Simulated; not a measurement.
A (001) slab of Li3As (P6_3/mmc (No. 194)), 9 planes, outer planes Li (top) and Li (bottom), with 12 atoms (Li9As3) in a surface cell of A = 16.495 Å², as cut from the bulk:

```yaml
crystal:
  lattice:
    - [4.36432, 0.00000, 0.00000]
    - [-2.18216, 3.77961, 0.00000]
    - [0.00000, 0.00000, 25.36889]
  atoms:
    - { symbol: Li, position: [0.66667, 0.33333, 0.29564] }
    - { symbol: Li, position: [0.00000, 0.00000, 0.34643] }
    - { symbol: As, position: [0.33333, 0.66667, 0.34643] }
    - { symbol: Li, position: [0.66667, 0.33333, 0.39722] }
    - { symbol: Li, position: [0.33333, 0.66667, 0.44921] }
    - { symbol: Li, position: [0.00000, 0.00000, 0.50000] }
    - { symbol: As, position: [0.66667, 0.33333, 0.50000] }
    - { symbol: Li, position: [0.33333, 0.66667, 0.55079] }
    - { symbol: Li, position: [0.66667, 0.33333, 0.60278] }
    - { symbol: Li, position: [0.00000, 0.00000, 0.65357] }
    - { symbol: As, position: [0.33333, 0.66667, 0.65357] }
    - { symbol: Li, position: [0.66667, 0.33333, 0.70436] }
```

These are results of DFT PBE, scalar-relativistic, plane waves, PAW, not measurements. Settings: cutoff 420 eV, Γ-centred mesh 6×6×1 on the computed 12-atom cell, Gaussian smearing of 0.05 eV; no spin polarisation.

Against the same 12 atoms in the bulk, the slab as cut lies 0.983 eV higher and the relaxed slab 0.914 eV higher.

(1) Work out the surface energy before and after relaxation.

(2) What is the ideal work of this cut, per area?

Answers

(1) The slab has two faces, so γ = (E_slab − N·E_bulk)/(2A), the mean of both. As cut: 0.983/(2 × 16.495) = 0.0298 eV/Å², and 1 eV/Å² = 16.02 J/m², so γ = 0.48 J/m². Relaxed: 0.914/(2 × 16.495) = 0.0277 eV/Å² = 0.44 J/m². Relaxation recovers 7 % of the cost of cutting.

(2) Griffith's ideal work is 2γ: 0.95 J/m² if the new faces stay rigid, 0.89 J/m² if they relax. Other cuts parallel to this plane can cost less. One thickness was run, 9 planes, so γ can still shift with it.

Wall time of the runs, where recorded: PBE single point (2 runs, 8 to 12 atoms), 14 to 16 s each; PBE cell relaxation (8 atoms), 37 s; PBE relaxation (12 atoms), 53 s. They ran on one thread (processor not recorded). This isn't a like-for-like benchmark. The program was a development build.
